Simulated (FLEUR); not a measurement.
## TlBr under changes of volume

One of the cells (31.522 Å³/atom); the others are scaled copies at fixed shape and fractional positions:

```
Tl Br
1.0
     3.98000    0.00000    0.00000
     0.00000    3.98000    0.00000
     0.00000    0.00000    3.98000
Tl Br
1 1
Direct
  0.00000 0.00000 0.00000
  0.50000 0.50000 0.50000
```

```yaml
Program: FLEUR MaX-R8.1 (later development tree)
Functional: LDA
Potentials_or_basis: all-electron
Basis: FLAPW
Kmax: 4.1 1/bohr
k_mesh: 7 × 7 × 7
Occupations: fermi-dirac, width 0.05 eV
Spin: no spin polarisation
```

```csv
volume (Å³/atom),energy over the lowest point (meV/atom),gap on the mesh (eV)
29.631,0.00,2.06
30.262,6.52,2.09
31.522,25.04,2.14
32.783,49.33,2.18
33.414,?,?
```

Question: What does the run at 33.414 Å³/atom give?

Answer: Energy over the lowest point 63.19 meV/atom; gap on the mesh 2.21 eV.

Worked out: A Birch-Murnaghan fit of order 2 (a polynomial in V^(-2/3)) to the other rows has no minimum within the range. It gives 63.34 meV/atom at 33.414 Å³/atom, against the run's 63.19. A straight line through the other rows of the gap, of slope 1.18 eV per unit of ln V (its deformation potential), extrapolates to 2.21 eV, against the run's 2.21.

Energies are extrapolated to zero smearing.

Caveats: spin-orbit coupling is left out, which as a rule narrows the gap of such compounds by several tenths of an eV; an odd mesh through Γ misses points on the zone boundary, where band edges often lie.

Run times: 5 timed runs behind this (LDA equation of state; inputs of 2 atoms) took 77 to 89 s of wall time each (median 83 s), on one thread of Intel Xeon at 2.5 GHz (Skylake/Cascade Lake). Launch command: `inpgen -f crystal.txt -profile fastHighL; fleur_MPI`. The hosts were shared with other jobs.
